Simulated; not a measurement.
**Cs: energy and pressure over a range of volumes**

An exercise on one series of results from a longer session: the logs are not shown, and one member is left open.

Method: DFT r²SCAN, scalar-relativistic.

## Starting point

Symmetry: C2/m, No. 12, monoclinic system. Conventional cell: a = 6.038 Å, b = 8.676 Å, c = 5.110 Å, α = 90.00°, β = 120.26°, γ = 90.00°.

As a file:

```cif
data_structure
_symmetry_space_group_name_H-M 'P 1'
_symmetry_Int_Tables_number 1
_cell_length_a 5.2852
_cell_length_b 5.2852
_cell_length_c 5.1101
_cell_angle_alpha 106.728
_cell_angle_beta 106.728
_cell_angle_gamma 110.330
_cell_volume 115.62
loop_
_atom_site_label
_atom_site_type_symbol
_atom_site_fract_x
_atom_site_fract_y
_atom_site_fract_z
_atom_site_occupancy
Cs1 Cs 0.00000 0.00000 0.50000 1
```

The cell is one relaxed in the Materials Project, used as it stands.

The first run:

input.yaml reads:

```yaml
crystal:
  lattice:
    - [2.9782085523, -4.2795014074, 0.0]
    - [2.9782085523, 4.2795014074, 0.0]
    - [-2.5401353015, 0.0, 4.3542325656]
  atoms:
    - { symbol: Cs, position: [0.0, 0.0, 0.5] }
kpoints:
  mp_grid: { grid: [9, 9, 9] }
scf:
  occupations: { method: fermi_dirac, width: 0.08 }
hamiltonian:
  xc: r2scan
  pseudopotentials: { kind: all_electron, lapw: { basis_error: 0.001 } }
output:
  forces: true
  stress: true
  eigenvalues: true
```

Steps of the session up to this table: Volume × 0.96, LAPW; Volume × 0.96, PAW; Volume × 0.96, crystal datasets; Volume × 0.98, LAPW; Volume × 0.98, PAW; Volume × 1.02, LAPW; Volume × 1.02, PAW; Volume × 1.04, LAPW; Volume × 1.04, PAW; Volume × 1.04, crystal datasets.

One table of the session follows, with a row left open; its other results are not shown here.

It belongs to the step «The equation of state». 

```
          method  volume (Å³/atom)  pressure (GPa)
            LAPW           110.992            0.23
            LAPW           113.304            0.18
            LAPW           115.616               ?
            LAPW           117.929            0.09
            LAPW           120.241            0.05
             PAW           110.992            0.23
             PAW           113.304            0.18
             PAW           115.616            0.13
             PAW           117.929            0.09
             PAW           120.241            0.05
crystal datasets           110.992            0.23
crystal datasets           115.616            0.13
crystal datasets           120.241            0.05
```

**Question.** Estimate the row for LAPW, 115.616.

As computed: pressure (GPa): 0.14. In the column «pressure (GPa)» it lies between crystal datasets, 115.616 (0.13) and LAPW, 113.304 (0.18).

Limits of these values: Warnings in the runs' records: gradients without spin orbit, crystal datasets made.

Cost: 13 timed runs behind this took 13 s to 2.5 min of wall time each (median 26 s), on one thread (processor not recorded). The program was a development build.
